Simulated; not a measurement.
# Sn (Fd-3m): notebook

Runs on Sn. Level: PBEsol. Tasks: relaxation of cell and atoms.

All numbers are computed with an electronic-structure code; they aren't measurements. Logs are shortened: lines on timing, memory, paths and dates and some standing lists are left out, and cuts for length are marked.

## Step 1: Starting point

It takes space group Fd-3m (No. 227, cubic). The conventional cell has a = 6.467 Å, b = 6.467 Å, c = 6.467 Å, α = 90.00°, β = 90.00°, γ = 90.00°. Around Sn (site symmetry -43m) lie 4 Sn at 2.80 Å.

This isn't the form of Sn at room conditions, which is tetragonal (white tin).

## Step 2: Relaxation of cell and atoms, PBEsol, target pressure 10 GPa, at which the enthalpy is minimised

File input.yaml:

```yaml
crystal:
  lattice:
    - [0.0, 3.2333428, 3.2333428]
    - [3.2333428, 0.0, 3.2333428]
    - [3.2333428, 3.2333428, 0.0]
  atoms:
    - { symbol: Sn, position: [0.75, 0.75, 0.75] }
    - { symbol: Sn, position: [0.5, 0.5, 0.5] }
kpoints:
  mp_grid: { grid: [7, 7, 7] }
scf:
  occupations: { method: fermi_dirac, width: 0.05 }
hamiltonian:
  xc: pbesol
  pseudopotentials: { kind: all_electron, lapw: { basis_error: 0.001 } }
output:
  forces: true
  stress: true
relax:
  f_tol: 0.01
  max_steps: 60
  cell: { p_target: 10 }
```

Potentials or basis: all-electron LAPW, scalar-relativistic.

Started as:

```
dft run input.yaml --threads 1 --pin off --max-ram 3072MiB --backend cpu --events-out ev --progress --plain --runs-dir out
```

Log:

```text
Warning: RAYON_NUM_THREADS=1 ignored (pool sized by the plan → 1); use --threads N
The last accepted step is kept in <dir> (removed where the run ends without a failure and the disk answers)
LAPW: plane waves up to 8.523 Å⁻¹, error target 1.0e-3 eV per atom; small_component_spin mean_spin; Sn in spheres of 1.358 Å, 22 of its electrons in bands, Dirac shells [] (how accurate: hamiltonian.pseudopotentials.lapw.basis_error, Limitations)
Engine: dft, x86_64-unknown-linux-gnu
Pseudopotentials: kind: all_electron
Pseudopotential: Sn, LAPW, valence charge 22, lapw/all_electron/scalar/gaussian/Sn, Koelling and Harmon's equation, gaussian nucleus
Functional definition: PBEsol
  exchange = pbesol_x
  correlation = pbesol_c
Crystal: 2 atoms, lattice volume = 67.606 Å³
Basis set: ecut = 276.7326629244856 eV, 725 PW (Γ), exchange–correlation at level 2
Bands: 27, of which v1, the nominal top of the filled ones, is band 22 counted from 1 (21 counted from 0)
Symmetry: 48 space group operations
Space group: Fd-3m (ITA 227), of the structure as read, at distance tolerance 4.1e-5 Å
k-points: 20 of 343
Non-local potential: Sn, projectors of the file, none
Initial density: superposition of atomic densities (chi_scale 0.1, normalization cell)
Initial wavefunctions: plane waves of lowest kinetic energy (no species holds an atomic orbital)
Functional: x = pbesol(κ = 0.804, μ = 0.12345679012345678), c = pbesol(β = 0.046)
iter 1 solved again at ethr=6.54e-4 eV; its pass at ethr=1.00e-1 eV (dr2=2.88e-1 eV) is discarded
SCF iter   1: F=—  HF=-336030.054888 eV  |F-HF|=—  |Δ(HF+E_count)|=         —  Δρ=1.89e-2  dr2=2.91e-1  ethr=6.54e-4  ⟨swp⟩=2.8  Hψ=3456  notcnv=0
preconditioner: auto → none  [insulator: Δε(μ)=0.339 eV  Ē_g=20.768 eV  σ=0.050 eV  W_gap=0.80  n_scr=14 (ndim 8)  ℏωp=23.9 eV  f_vac=0.121  D(μ)=0.21/eV (n_scr^D=0)  ε∞_Penn≈2.3]
SCF iter   2: F=—  HF=-336029.984904 eV  |F-HF|=—  |Δ(HF+E_count)|=   7.00e-2  Δρ=8.29e-3  dr2=5.39e-2  ethr=6.54e-4  ⟨swp⟩=2.0  Hψ=1595  notcnv=0
iter 3 solved again at ethr=5.68e-7 eV; its pass at ethr=1.23e-4 eV (dr2=2.50e-4 eV) is discarded
SCF iter   3: F=—  HF=-336029.975939 eV  |F-HF|=—  |Δ(HF+E_count)|=   8.96e-3  Δρ=7.42e-4  dr2=2.55e-4  ethr=5.68e-7  ⟨swp⟩=3.0  Hψ=2759  notcnv=0
SCF iter   4: F=—  HF=-336029.974929 eV  |F-HF|=—  |Δ(HF+E_count)|=         —  Δρ=2.34e-4  dr2=2.67e-5  ethr=5.68e-7  ⟨swp⟩=2.9  Hψ=1531  notcnv=0
the basis was enlarged: its passes take 106.8 KiB over the memory plan, 1 of 1 planned eigensolver slots
SCF iter   5: F=—  HF=-336029.974954 eV  |F-HF|=—  |Δ(HF+E_count)|=   2.50e-5  Δρ=3.40e-5  dr2=6.86e-7  ethr=6.06e-8  ⟨swp⟩=3.0  Hψ=1565  notcnv=0
SCF iter   6: F=-336029.974955 eV  HF=-336029.974955 eV  |F-HF|=1.44e-8  |Δ(HF+E_count)|=   1.23e-6  Δρ=3.45e-6  dr2=8.25e-9  ethr=1.56e-9  ⟨swp⟩=3.0  Hψ=1584  notcnv=0
SCF 1 converged in 6 iterations: F = -336029.974955 eV  dr2 = 8.25e-9
relax step   1: F+E_penalty+E_count = -336029.97495505 eV  Δ(F+E_penalty+E_count) = +0.000e0 eV  max|allowed force component| = 5.782e-19 eV/Å  Δτ_max = 0.0000 Å  P = +1.548 GPa  Ω = 67.606 Å³  (6 SCF iters, accepted)
Crystal: 2 atoms, lattice volume = 58.193 Å³
Basis set: ecut = 305.8236608095213 eV, 725 PW (Γ), exchange–correlation at level 2
Initial density: handed on by an earlier stage of this run
Initial wavefunctions: those handed on with the density
iter 1 solved again at ethr=4.19e-6 eV; its pass at ethr=1.00e-1 eV (dr2=1.85e-3 eV) is discarded
SCF iter   1: F=—  HF=-336029.618937 eV  |F-HF|=—  |Δ(HF+E_count)|=         —  Δρ=1.45e-3  dr2=2.02e-3  ethr=4.19e-6  ⟨swp⟩=4.5  Hψ=3055  notcnv=0
preconditioner: auto → none  [insulator: Δε(μ)=0.234 eV  Ē_g=21.500 eV  σ=0.050 eV  W_gap=0.79  n_scr=14 (ndim 8)  ℏωp=25.8 eV  f_vac=0.139  D(μ)=0.10/eV (n_scr^D=0)  ε∞_Penn≈2.4]
SCF iter   2: F=—  HF=-336029.619367 eV  |F-HF|=—  |Δ(HF+E_count)|=   4.30e-4  Δρ=7.39e-4  dr2=5.11e-4  ethr=4.19e-6  ⟨swp⟩=2.1  Hψ=1506  notcnv=0
iter 3 solved again at ethr=1.14e-8 eV; its pass at ethr=1.16e-6 eV (dr2=5.03e-6 eV) is discarded
SCF iter   3: F=—  HF=-336029.619671 eV  |F-HF|=—  |Δ(HF+E_count)|=   3.04e-4  Δρ=1.08e-4  dr2=5.04e-6  ethr=1.14e-8  ⟨swp⟩=2.1  Hψ=2684  notcnv=0
SCF iter   4: F=—  HF=-336029.619658 eV  |F-HF|=—  |Δ(HF+E_count)|=   1.32e-5  Δρ=3.32e-5  dr2=5.35e-7  ethr=1.14e-8  ⟨swp⟩=3.0  Hψ=1565  notcnv=0
SCF iter   5: F=-336029.619659 eV  HF=-336029.619659 eV  |F-HF|=7.63e-9  |Δ(HF+E_count)|=   7.30e-7  Δρ=3.02e-6  dr2=4.38e-9  ethr=1.21e-9  ⟨swp⟩=3.0  Hψ=1588  notcnv=0
SCF 2 converged in 5 iterations: F = -336029.619659 eV  dr2 = 4.38e-9
relax step   2: F+E_penalty+E_count = -336029.61965879 eV  Δ(F+E_penalty+E_count) = +3.553e-1 eV  max|allowed force component| = 9.035e-18 eV/Å  Δτ_max = 0.0000 Å  P = +11.882 GPa  Ω = 58.193 Å³  (5 SCF iters, accepted)
Crystal: 2 atoms, lattice volume = 59.706 Å³
Basis set: ecut = 300.634069029993 eV, 725 PW (Γ), exchange–correlation at level 2
iter 1 solved again at ethr=1.22e-7 eV; its pass at ethr=1.00e-1 eV (dr2=5.37e-5 eV) is discarded
SCF iter   1: F=—  HF=-336029.720838 eV  |F-HF|=—  |Δ(HF+E_count)|=         —  Δρ=2.37e-4  dr2=4.66e-5  ethr=1.22e-7  ⟨swp⟩=4.2  Hψ=3099  notcnv=0
preconditioner: auto → none  [insulator: Δε(μ)=0.175 eV  Ē_g=21.394 eV  σ=0.050 eV  W_gap=0.67  n_scr=14 (ndim 8)  ℏωp=25.4 eV  f_vac=0.161  D(μ)=0.15/eV (n_scr^D=0)  ε∞_Penn≈2.4]
SCF iter   2: F=—  HF=-336029.720861 eV  |F-HF|=—  |Δ(HF+E_count)|=   2.30e-5  Δρ=1.26e-4  dr2=1.40e-5  ethr=1.06e-7  ⟨swp⟩=2.5  Hψ=1516  notcnv=0
iter 3 solved again at ethr=4.33e-10 eV; its pass at ethr=3.19e-8 eV (dr2=1.90e-7 eV) is discarded
SCF iter   3: F=—  HF=-336029.720874 eV  |F-HF|=—  |Δ(HF+E_count)|=   1.25e-5  Δρ=2.04e-5  dr2=1.90e-7  ethr=4.33e-10  ⟨swp⟩=2.0  Hψ=2692  notcnv=0
SCF iter   4: F=-336029.720873 eV  HF=-336029.720873 eV  |F-HF|=1.06e-8  |Δ(HF+E_count)|=   6.85e-7  Δρ=4.34e-6  dr2=9.03e-9  ethr=4.33e-10  ⟨swp⟩=3.0  Hψ=1583  notcnv=0
SCF 3 converged in 4 iterations: F = -336029.720873 eV  dr2 = 9.03e-9
relax step   3: F+E_penalty+E_count = -336029.72087304 eV  Δ(F+E_penalty+E_count) = -1.012e-1 eV  max|allowed force component| = 7.806e-18 eV/Å  Δτ_max = 0.0000 Å  P = +9.602 GPa  Ω = 59.706 Å³  (4 SCF iters, accepted)
Crystal: 2 atoms, lattice volume = 59.436 Å³
Basis set: ecut = 301.54293476066147 eV, 725 PW (Γ), exchange–correlation at level 2
iter 1 solved again at ethr=5.25e-9 eV; its pass at ethr=1.00e-1 eV (dr2=2.31e-6 eV) is discarded
SCF iter   1: F=—  HF=-336029.704385 eV  |F-HF|=—  |Δ(HF+E_count)|=         —  Δρ=4.03e-5  dr2=1.45e-6  ethr=5.25e-9  ⟨swp⟩=4.8  Hψ=3018  notcnv=0
preconditioner: auto → none  [insulator: Δε(μ)=0.184 eV  Ē_g=21.411 eV  σ=0.050 eV  W_gap=0.69  n_scr=14 (ndim 8)  ℏωp=25.5 eV  f_vac=0.155  D(μ)=0.14/eV (n_scr^D=0)  ε∞_Penn≈2.4]
SCF iter   2: F=—  HF=-336029.704386 eV  |F-HF|=—  |Δ(HF+E_count)|=   4.54e-7  Δρ=2.11e-5  dr2=4.16e-7  ethr=3.30e-9  ⟨swp⟩=2.2  Hψ=1509  notcnv=0
iter 3 solved again at ethr=1.33e-11 eV; its pass at ethr=9.46e-10 eV (dr2=5.84e-9 eV) is discarded
SCF iter   3: F=-336029.704386 eV  HF=-336029.704386 eV  |F-HF|=4.52e-8  |Δ(HF+E_count)|=   2.81e-7  Δρ=3.63e-6  dr2=5.85e-9  ethr=1.33e-11  ⟨swp⟩=2.1  Hψ=2684  notcnv=0
SCF 4 converged in 3 iterations: F = -336029.704386 eV  dr2 = 5.85e-9
relax step   4: F+E_penalty+E_count = -336029.70438583 eV  Δ(F+E_penalty+E_count) = +1.649e-2 eV  max|allowed force component| = 7.228e-18 eV/Å  Δτ_max = 0.0000 Å  P = +9.986 GPa  Ω = 59.436 Å³  (3 SCF iters, accepted)
iter 1 solved again at ethr=1.33e-11 eV; its pass at ethr=1.00e-1 eV (dr2=5.85e-9 eV) is discarded
SCF iter   1: F=—  HF=-336029.704387 eV  |F-HF|=—  |Δ(HF+E_count)|=         —  Δρ=3.63e-6  dr2=5.85e-9  ethr=1.33e-11  ⟨swp⟩=4.8  Hψ=2682  notcnv=0
SCF iter   2: F=-336029.704387 eV  HF=-336029.704387 eV  |F-HF|=1.98e-9  |Δ(HF+E_count)|=   1.57e-8  Δρ=1.54e-6  dr2=1.90e-9  ethr=1.33e-11  ⟨swp⟩=3.0  Hψ=1639  notcnv=0
SCF 5 converged in 2 iterations: F = -336029.704387 eV  dr2 = 1.90e-9
relax step   5: F+E_penalty+E_count = -336029.70438714 eV  Δ(F+E_penalty+E_count) = -1.309e-6 eV  max|allowed force component| = 8.674e-18 eV/Å  Δτ_max = 0.0000 Å  P = +9.986 GPa  Ω = 59.436 Å³  stress off target by 1.42e-2 GPa  SCF on the basis re-selected at this cell (its energy is not comparable with the rows above)  (2 SCF iters)
basis re-selected at this cell: Δ(F+E_penalty+E_count) = -1.309e-6 eV, ΔP = -0.000 GPa vs the last step (what re-selecting the basis moved, after the strain that the cell walked since its last selection, with what the two solves' SCF thresholds leave and, on support functions, any second-order correction that the steps lacked; it is no measure of the basis error at this ecutwfc). This SCF's stress stands 1.42e-2 GPa from its target on what of the cell is left free (relax.cell.stress_tol is 5.00e-2 GPa) and its largest allowed force component is 8.67e-18 eV/Å (relax.f_tol is 1.00e-2 eV/Å): within both
SCF converged after 2 iterations
Free energy (F): -336029.704387 eV
Harris-Foulkes:  -336029.704387 eV  (|F-HF|=1.98e-9)
Internal energy: -336029.703157 eV  (E = F + TS)
E sigma→0 (E₀):  -336029.703772 eV
Entropy (-TS):   -0.001230 eV (-0.615 meV/atom)
Fermi energy:    12.445580 eV
--- Per-component energies (eV) ---
  E_band       = -1476.109004
  E_kinetic    = 353392.871903
  E_xc         = -8846.994045
  E_electrostatic = -680575.581015  (all electrons and nuclei)
  E_smearing   = -0.001230  (= −TS)
  E_closure    = 0.000000  (closes the sum)
  E_atoms      = -336021.595641  (free atoms, spherical and without spin; not in F)
  Σ components = -336029.704387   (vs F -336029.704387, Δ=0.00e0)
  Basis errors (estimates in eV, not in F): energy 5.2e-4 per atom: plane waves 4.7e-4 (2.8e-4 summed), levels above the bands 4.3e-44, relativity 1.5e-8, radial functions 4.6e-5, core shells 4.0e-7; eigenvalues (radial functions only) 2.3e-7; not estimated: angular momenta, meshes, grids; target (lapw.basis_error) 1.0e-3; muffin-tin radii Sn 1.301 Å
--- Forces (eV/Å), atoms counted from 1 ---
  atom   1  Sn     0.00000000    -0.00000000     0.00000000
  atom   2  Sn     0.00000000     0.00000000    -0.00000000
  max |Σ_I F_I| component: 1.88e-18 eV/Å
--- Stress (GPa, compression-positive) ---
        9.985777      -0.000000      -0.000000
       -0.000000       9.985777      -0.000000
       -0.000000      -0.000000       9.985777
  P = ⅓ Tr σ = 9.9858 GPa (99.858 kbar)
--- Relaxed structure (4 steps of the walk, 4 accepted, 1 SCFs on fresh bases) ---
  F+E_penalty+E_count = -336029.70438714 eV   max|allowed force component| = 8.674e-18 eV/Å   (the final SCF, on the basis selected at the relaxed cell)
  cell:  # Å, volume = 59.4364 Å³
    - [-2.292917414803015e-34, 3.0974719596835607, 3.0974719596835607]
    - [3.0974719596835607, -7.6430580493433856e-34, 3.0974719596835607]
    - [3.0974719596835607, 3.0974719596835607, 1.2738430082238986e-34]
  atoms:
    - { symbol: Sn, position: [0.75, 0.75, 0.75] }
    - { symbol: Sn, position: [0.5, 0.5, 0.5] }
```

It took 12 s on 1 thread of Intel Xeon 6975P-C (Granite Rapids), shared host; peak memory 0.33 GiB.

What came out:

* Free energy: -336029.7044 eV
* Relaxed volume: 29.72 Å³/atom
* Relaxed cell: a = 4.380 Å, b = 4.380 Å, c = 4.380 Å, α = 60.00°, β = 60.00°, γ = 60.00°
* Space group after relaxing (to 0.05 Å): Fd-3m (No. 227)
* Energy change on relaxing (the enthalpy is what falls): +135.3 meV/atom
* Ionic steps: 5
* Pressure after relaxing: 10.0 GPa

The path:
| step | energy change (eV) | largest force (eV/Å) | volume (Å³) |
| --- | --- | --- | --- |
| 1 | 0.0000 | 0.0000 | 67.61 |
| 2 | 0.3553 | 0.0000 | 58.19 |
| 3 | 0.2541 | 0.0000 | 59.71 |
| 4 | 0.2706 | 0.0000 | 59.44 |
| 5 | 0.2706 | 0.0000 | 59.44 |

Final structure:
```xyz
2
Lattice="0.0000 3.0975 3.0975 3.0975 0.0000 3.0975 3.0975 3.0975 0.0000" Properties=species:S:1:pos:R:3 pbc="T T T"
Sn    4.6462    4.6462    4.6462
Sn    3.0975    3.0975    3.0975
```

## Step 3: Relaxation of cell and atoms, PBEsol, target pressure 20 GPa, at which the enthalpy is minimised

Changes to input.yaml since step 2:

```diff
@@ -21,2 +21,2 @@
   max_steps: 60
-  cell: { p_target: 10 }
+  cell: { p_target: 20 }
```

Potentials or basis: all-electron LAPW, scalar-relativistic.

Started as:

```
dft run input.yaml --threads 1 --pin off --max-ram 3072MiB --backend cpu --events-out ev --progress --plain --runs-dir out
```

It took 16 s on 1 thread of Intel Xeon 6975P-C (Granite Rapids), shared host; peak memory 0.33 GiB.

It converged, with:

| Property | Result |
| --- | --- |
| Free energy | -336029.2110 eV |
| Relaxed volume | 27.01 Å³/atom |
| Relaxed cell | a = 4.243 Å, b = 4.243 Å, c = 4.243 Å, α = 60.00°, β = 60.00°, γ = 60.00° |
| Space group after relaxing (to 0.05 Å) | Fd-3m (No. 227) |
| Energy change on relaxing (the enthalpy is what falls) | +382.0 meV/atom |
| Ionic steps | 6 |
| Pressure after relaxing | 20.0 GPa |

The path:
```
step  energy change (eV)  largest force (eV/Å)  volume (Å³)
   1              0.0000                0.0000        67.61
   2              0.3553                0.0000        58.19
   3              0.9752                0.0000        52.47
   4              0.7435                0.0000        54.19
   5              0.7639                0.0000        54.02
   6              0.7639                0.0000        54.02
```

Final structure:
```xyz
2
Lattice="0.0000 3.0004 3.0004 3.0004 0.0000 3.0004 3.0004 3.0004 0.0000" Properties=species:S:1:pos:R:3 pbc="T T T"
Sn    4.5006    4.5006    4.5006
Sn    3.0004    3.0004    3.0004
```

Caveat: the volume moved by over 15 %.

(Part 1 of 2 ends here.)
